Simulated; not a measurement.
Set up this calculation, as the native input.

| Property | Result |
| --- | --- |
| Task | band structure |
| Functional | LDA |
| Potentials or basis | built-in PAW |
| Cutoff | 420 eV (not typed: the program's choice for these potentials) |
| k mesh | 10 × 10 × 10 |
| Occupations | fermi-dirac, width 0.05 eV |
| Spin | no spin polarisation |
| Path | [["G", "L", "B1"], ["B", "Z", "G", "X"], ["Q", "F", "P1", "Z"], ["L", "P"]] |
| Points for each segment of the path | 14 |

ZrTiN2:

```
Zr Ti N
1.0
     1.57391    0.90870    5.11815
    -1.57391    0.90870    5.11815
     0.00000   -1.81740    5.11815
Zr Ti N
1 1 2
Direct
  0.50000 0.50000 0.50000
  0.00000 0.00000 0.00000
  0.25633 0.25633 0.25633
  0.74367 0.74367 0.74367
```

The cell comes from a database or a generator and needn't be the stable form of this composition.

These files were run (other wordings do the same):

input.yaml

```yaml
crystal:
  lattice:
    - [1.5739121241, 0.9086985885, 5.1181518042]
    - [-1.5739121241, 0.9086985885, 5.1181518042]
    - [0.0, -1.8173971771, 5.1181518042]
  atoms:
    - { symbol: Zr, position: [0.5, 0.5, 0.5] }
    - { symbol: Ti, position: [0.0, 0.0, 0.0] }
    - { symbol: "N", position: [0.256326, 0.256326, 0.256326] }
    - { symbol: "N", position: [0.743674, 0.743674, 0.743674] }
hamiltonian:
  xc: lda
  pseudopotentials: { kind: paw }
kpoints:
  mp_grid: { grid: [10, 10, 10] }
  band_path:
    path:
      - [[0.0, 0.0, 0.0], [0.5, 0.0, 0.0], [0.5, 0.1876813148, -0.1876813148]]
      - [[0.8123186852, 0.5, 0.1876813148], [0.5, 0.5, 0.5], [0.0, 0.0, 0.0], [0.3438406574, 0.0, -0.3438406574]]
      - [[0.6561593426, 0.3438406574, 0.0], [0.5, 0.5, 0.0], [0.6561593426, 0.6561593426, 0.1876813148], [0.5, 0.5, 0.5]]
      - [[0.5, 0.0, 0.0], [0.8123186852, 0.3438406574, 0.3438406574]]
    npoints: 14
scf:
  occupations: { method: fermi_dirac, width: 0.05 }
  n_extra_bands: 10
output:
  forces: true
  stress: true
  eigenvalues: true
  fatbands: true
```

Potentials or basis: built-in PAW.

Command:

```bash
$ dft run input.yaml --threads 2 --pin off --max-ram 5632MiB --backend cpu --events-out ev --progress --plain --runs-dir out
```

It gave:

```
Pressure               : -15.9 GPa
Largest force          : 0.218 eV/Å
Band gap on the k mesh : none (metal or under the smearing width)
```

Caveat: the pressure holds a Pulay correction of +0.6 GPa for the finite cutoff; the PAW data sets come from PBE, with cores solved anew for the run's functional, which leaves a small shift of forces and pressure.

Run time: 3.1 s on 2 threads of Intel(R) Xeon(R) 6975P-C (Granite Rapids), on a shared host, peak memory 0.44 GiB.
